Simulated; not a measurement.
Crystal: SnAu (Yuanjiangite).

```xyz
4
Lattice="4.3140 0.0000 0.0000 -2.1570 3.7360 0.0000 0.0000 0.0000 5.5120" Properties=species:S:1:pos:R:3 pbc="T T T"
Au    0.0000    0.0000    2.7560
Au    0.0000    0.0000    0.0000
Sn    2.1570    1.2453    4.1340
Sn    0.0000    2.4907    1.3780
```

Base run:

```yaml
Program: an electronic-structure code
Functional: LDA
Potentials_or_basis: built-in PAW
Cutoff: 420 eV
Density_cutoff: 1680 eV
k_mesh: 5 × 5 × 4
Occupations: fermi-dirac, width 0.05 eV
Spin: spin-orbit coupling, no magnetisation
```

Its results: band gap on the k mesh none (metal or under the smearing width); pressure -1.9 GPa.

**Question.** The run is repeated on the same cell with these changes: functional from LDA to r2SCAN; cutoff from 420 eV to 500 eV; density cutoff from 1680 eV to 2000 eV. What comes out?

**Answer.** Band gap on the k mesh none (metal or under the smearing width); pressure 2.6 GPa.

Caveats: the PAW data sets come from PBE, with cores solved anew for the run's functional, which leaves a small shift of forces and pressure.

Not every run made on this cell is shown here.

Cost: of two timed runs behind this (inputs of 4 atoms), the shorter took 97 s of wall time and the longer 2.4 min, on 2 threads of Intel Xeon Platinum 8259CL (Skylake/Cascade Lake) or Intel Xeon Platinum 8488C (Sapphire Rapids). The hosts were shared with other jobs. The program was a development build.
